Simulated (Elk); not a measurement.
An Elk run on CuCl with settings drawn from a wide range, so not all are converged; totals and levels move with the basis, and no second program has checked them. Computed with Elk 11.2.3 with local patches, DFT, PBE, all-electron APW+lo, Dirac cores, scalar-relativistic bands. Elk's input is in atomic units.

Command: `OMP_NUM_THREADS=1 elk` The run took 2.3 min on 1 thread of Arm Neoverse N1, on a shared host, peak memory 0.06 GiB.

```
tasks
  0
  110
  115
  33
  43
  53

xctype
  20

rgkmax
  7

gmaxvr
  10

lmaxapw
  9

lmaxo
  8

lmaxi
  3

nrmtscf
  1

nempty
  6

epspot
  1e-05

epsengy
  1e-05

maxscl
  100

swidth
  0.002

stype
  0

lradstp
  2

mixtype
  1

hmaxvr
  6

tforce
  .true.

sppath
  './'

avec
  3.60049073511 2.07874429513 5.77185327877
  -3.60049073511 2.07874429513 5.77185327877
  0.00000000000 -4.15748859027 5.77185327877

atoms
  2
  'Cu.in'
  1
  0.011306030000 0.011306030000 0.011306030000   0.000 0.000 0.000
  'Cl.in'
  1
  0.755692640000 0.755692640000 0.755692640000   0.000 0.000 0.000

ngridk
  7 7 7

plot3d
  0 0 0
  1 0 0
  0 1 0
  0 0 1
  19 19 19
```

Muffin-tin radii in the species files: Cl 1.92, Cu 2.09 bohr.

Structure from Materials Project entry mp-22914 (possibly hypothetical), not relaxed further.

INFO.OUT:

```
┌─────────────────────────┐
│ Elk code version 11.2.3 │
└─────────────────────────┘

All units are atomic (Hartree, Bohr, etc.)

┌─────────────────────────────────────────────────┐
│ Ground-state run starting from atomic densities │
└─────────────────────────────────────────────────┘

Lattice vectors :
   3.600490735       2.078744295       5.771853279
  -3.600490735       2.078744295       5.771853279
   0.000000000      -4.157488590       5.771853279

Reciprocal lattice vectors :
  0.8725456847      0.5037644859      0.3628635381
 -0.8725456847      0.5037644859      0.3628635381
 -0.5834494474E-17  -1.007528972      0.3628635381

Unit cell volume      :    259.1966005
Brillouin zone volume :   0.9569963996

Muffin-tin inner radius fraction :   0.1000000000E-01

Nuclei treated as point charges

Species : 1 (Cu)
 parameters loaded from : Cu.in
 name : copper
 nuclear charge    :   -29.00000000
 electronic charge :    29.00000000
 atomic mass :    115837.2717
 muffin-tin radius :    2.090000000
 number of radial points in muffin-tin :    499
 inner part over the whole radius :   0.9860122615E-02
 number on inner part of muffin-tin    :    351
 approximate nuclear radius :   0.7406004541E-04
 number of mesh points to nuclear radius :    171
 atomic positions (lattice), magnetic fields (Cartesian) :
  1 :   0.00000000  0.00000000  0.00000000    0.00000000  0.00000000  0.00000000

Species : 2 (Cl)
 parameters loaded from : Cl.in
 name : chlorine
 nuclear charge    :   -17.00000000
 electronic charge :    17.00000000
 atomic mass :    64626.86550
 muffin-tin radius :    1.920000000
 number of radial points in muffin-tin :    399
 inner part over the whole radius :   0.9498433908E-02
 number on inner part of muffin-tin    :    277
 approximate nuclear radius :   0.6305718926E-04
 number of mesh points to nuclear radius :    129
 atomic positions (lattice), magnetic fields (Cartesian) :
  1 :   0.74438661  0.74438661  0.74438661    0.00000000  0.00000000  0.00000000

Total number of atoms per unit cell :    2
Total muffin-tin volume :    67.88863182
 ratio of muffin-tin to unit cell volume :   0.2619194530

Spin treatment :
 spin-unpolarised

Number of Bravais lattice symmetries :   12
Number of crystal symmetries         :    6
Crystal has no inversion symmetry
Complex Hermitian eigensolver will be used

k-point grid :      7     7     7
k-point offset :    0.000000000       0.000000000       0.000000000
k-point set is reduced with full crystal symmetry group
Total number of k-points :       84

Muffin-tin radius times maximum |G+k| :    7.000000000
 using average radius
Maximum |G+k| for APW functions       :    3.491271820
Maximum (1/2)|G+k|²                   :    6.094489462
Maximum |G| for potential and density :    10.00000000
Constant for pseudocharge density :    5
 order of it for each species :   12  12
 order of it for pair densities of each species (exact exchange by exxq0 0: 14) :   11   9
Radial integration step length :    2

G-vector grid sizes :     24    24    24
Number of G-vectors :     4393

Maximum angular momentum used for
 APW functions            :    9
 outer part of muffin-tin :    8
 inner part of muffin-tin :    3

Total nuclear charge    :   -46.00000000
Total core charge       :    22.00000000
Total valence charge    :    24.00000000
Total excess charge     :    0.000000000
Total electronic charge :    46.00000000

Effective Wigner radius, rₛ :    1.103894628

Number of empty states         :     12
Total number of valence states :     25
Total number of core states    :     22

Third-order local-orbitals added for an l without core states : T
Total number of local-orbitals :     37

Exchange-correlation functional :     20     0     0
 Perdew-Burke-Ernzerhof, Phys. Rev. Lett. 77, 3865 (1996)
 gradient requirement :    1
 generalised gradient approximation (GGA)

Smearing type :    0
 Gaussian
Smearing width :   0.2000000000E-02
Effective electronic temperature (K) :    631.5500496

Mixing type :    1
 Adaptive linear mixing

Kohn-Sham potential initialised from atomic data

┌──────────────────────────────┐
│ Self-consistent loop started │
└──────────────────────────────┘

┌─────────────────┐
│ Loop number : 1 │
└─────────────────┘

Energies :
 Fermi                       :     0.10329499973493
 sum of occupied eigenvalues :     -1212.7657505420
 electron kinetic            :      2143.7403726257
 core electron kinetic       :      1943.9464649538
 Coulomb                     :     -4164.7008663693
 Coulomb potential           :     -3236.2459887692
 nuclear-nuclear             :     -295.04561458306
 electron-nuclear            :     -4509.6288162604
 Hartree                     :      639.97356447421
 Madelung                    :     -2546.5778719847
 xc potential                :     -120.26013439847
 exchange                    :     -93.462167529786
 correlation                 :     -2.0576387851198
 electron entropic           :    -0.89369673605954E-05
 total energy                :     -2116.4803089954

Density of states at Fermi energy :    4.468483680
 (states/Hartree/unit cell)

Estimated indirect band gap :   0.1514192412E-01
 from k-point 1 to k-point 29
Estimated direct band gap   :   0.1797956633E-01
 at k-point 29

Charges :
 core                        :    22.00000000
 valence                     :    24.00000000
 interstitial                :    3.826362513
 muffin-tins (core leakage)
  species : 1 (Cu)
   atom 1                    :    27.30233684     (  0.9477481931E-03)
  species : 2 (Cl)
   atom 1                    :    14.87130065     (  0.1167768981E-03)
 total in muffin-tins        :    42.17363749
 total calculated charge     :    45.99905053
 total charge                :    46.00000000
 error                       :   0.9494667850E-03

┌─────────────────┐
│ Loop number : 2 │
└─────────────────┘

Energies :
 Fermi                       :     0.94370357250209E-01
 sum of occupied eigenvalues :     -1213.1410020092
 electron kinetic            :      2145.8734402903
 core electron kinetic       :      1943.7277381777
 Coulomb                     :     -4167.0736441493
 Coulomb potential           :     -3234.2790985334
 nuclear-nuclear             :     -295.04561458306
 electron-nuclear            :     -4516.3364592578
 Hartree                     :      644.30842969156
 Madelung                    :     -2549.9340948827
 xc potential                :     -124.73534376613
 exchange                    :     -93.693038864745
 correlation                 :     -2.0598763558330
 electron entropic           :    -0.25145097227820E-05
 total energy                :     -2116.9531215941

Density of states at Fermi energy :    1.257254861
 (states/Hartree/unit cell)

Estimated indirect band gap :   0.4556368432E-02
 from k-point 1 to k-point 1
Estimated direct band gap   :   0.4556368432E-02
 at k-point 1

Charges :
 core                        :    22.00000000
 valence                     :    24.00000000
 interstitial                :    3.723013647
 muffin-tins (core leakage)
  species : 1 (Cu)
   atom 1                    :    27.44054988     (  0.9248147277E-03)
  species : 2 (Cl)
   atom 1                    :    14.83643647     (  0.1168696182E-03)
 total in muffin-tins        :    42.27698635
 total calculated charge     :    45.99907248
 total charge                :    46.00000000
 error                       :   0.9275234867E-03

RMS change in Kohn-Sham potential (target) :   0.2350076993     (  0.1000000000E-04)
Absolute change in total energy (target)   :   0.4728125987     (  0.1000000000E-04)

[... loops left out ...]

┌──────────────────┐
│ Loop number : 27 │
└──────────────────┘

Energies :
 Fermi                       :     0.16358581537840
 sum of occupied eigenvalues :     -1209.6508803939
 electron kinetic            :      2147.2484348157
 core electron kinetic       :      1943.4390544287
 Coulomb                     :     -4167.9143012554
 Coulomb potential           :     -3232.4602604954
 nuclear-nuclear             :     -295.04561458306
 electron-nuclear            :     -4519.8212657738
 Hartree                     :      646.95257910146
 Madelung                    :     -2551.6841710077
 xc potential                :     -124.43905471422
 exchange                    :     -93.823216435315
 correlation                 :     -2.0610846033154
 electron entropic           :    -0.82365564344005E-12
 total energy                :     -2116.5501674783

Density of states at Fermi energy :   0.4118278217E-06
 (states/Hartree/unit cell)

Estimated indirect band gap :   0.2059411150E-01
 from k-point 1 to k-point 1
Estimated direct band gap   :   0.2059411150E-01
 at k-point 1

Charges :
 core                        :    22.00000000
 valence                     :    24.00000000
 interstitial                :    3.635371099
 muffin-tins (core leakage)
  species : 1 (Cu)
   atom 1                    :    27.56119298     (  0.9082558322E-03)
  species : 2 (Cl)
   atom 1                    :    14.80343592     (  0.1160870214E-03)
 total in muffin-tins        :    42.36462890
 total calculated charge     :    45.99908613
 total charge                :    46.00000000
 error                       :   0.9138728162E-03

RMS change in Kohn-Sham potential (target) :   0.8038162448E-06 (  0.1000000000E-04)
Absolute change in total energy (target)   :   0.2575297003E-05 (  0.1000000000E-04)

Convergence targets achieved

┌──────────────────┐
│ Loop number : 28 │
└──────────────────┘

Energies :
 Fermi                       :     0.16358584353659
 sum of occupied eigenvalues :     -1209.6508787547
 electron kinetic            :      2147.2484333835
 core electron kinetic       :      1943.4390565310
 Coulomb                     :     -4167.9142979545
 Coulomb potential           :     -3232.4602636256
 nuclear-nuclear             :     -295.04561458306
 electron-nuclear            :     -4519.8212560688
 Hartree                     :      646.95257269733
 Madelung                    :     -2551.6841661417
 xc potential                :     -124.43904851254
 exchange                    :     -93.823216087215
 correlation                 :     -2.0610845990200
 electron entropic           :    -0.82365566698951E-12
 total energy                :     -2116.5501652572

Density of states at Fermi energy :   0.4118278335E-06
 (states/Hartree/unit cell)

Estimated indirect band gap :   0.2059409066E-01
 from k-point 1 to k-point 1
Estimated direct band gap   :   0.2059409066E-01
 at k-point 1

Charges :
 core                        :    22.00000000
 valence                     :    24.00000000
 interstitial                :    3.635371210
 muffin-tins (core leakage)
  species : 1 (Cu)
   atom 1                    :    27.56119283     (  0.9082558999E-03)
  species : 2 (Cl)
   atom 1                    :    14.80343596     (  0.1160870388E-03)
 total in muffin-tins        :    42.36462879
 total calculated charge     :    45.99908613
 total charge                :    46.00000000
 error                       :   0.9138726387E-03

┌──────────────────────────────┐
│ Self-consistent loop stopped │
└──────────────────────────────┘

Warning : core states of species 1 leak from the muffin-tin :   0.9082558999E-03

Warning : core states of species 2 leak from the muffin-tin :   0.1160870388E-03

Wrote STATE.OUT

Warning : forces can be off the total's slope at a low rgkmax or by a GGA

Forces :
 species :    1 (Cu)
  atom :    1
   Hellmann-Feynman          :     0.00000000    0.00000000   -0.00738184
   IBS                       :    -0.00000000   -0.00000000    0.00707293
   total force               :     0.00000000    0.00000000   -0.00030890
   total magnitude           :     0.00030890
 species :    2 (Cl)
  atom :    1
   Hellmann-Feynman          :    -0.00000000   -0.00000000    0.00402036
   IBS                       :     0.00000000    0.00000000   -0.00371146
   total force               :    -0.00000000   -0.00000000    0.00030890
   total magnitude           :     0.00030890
```
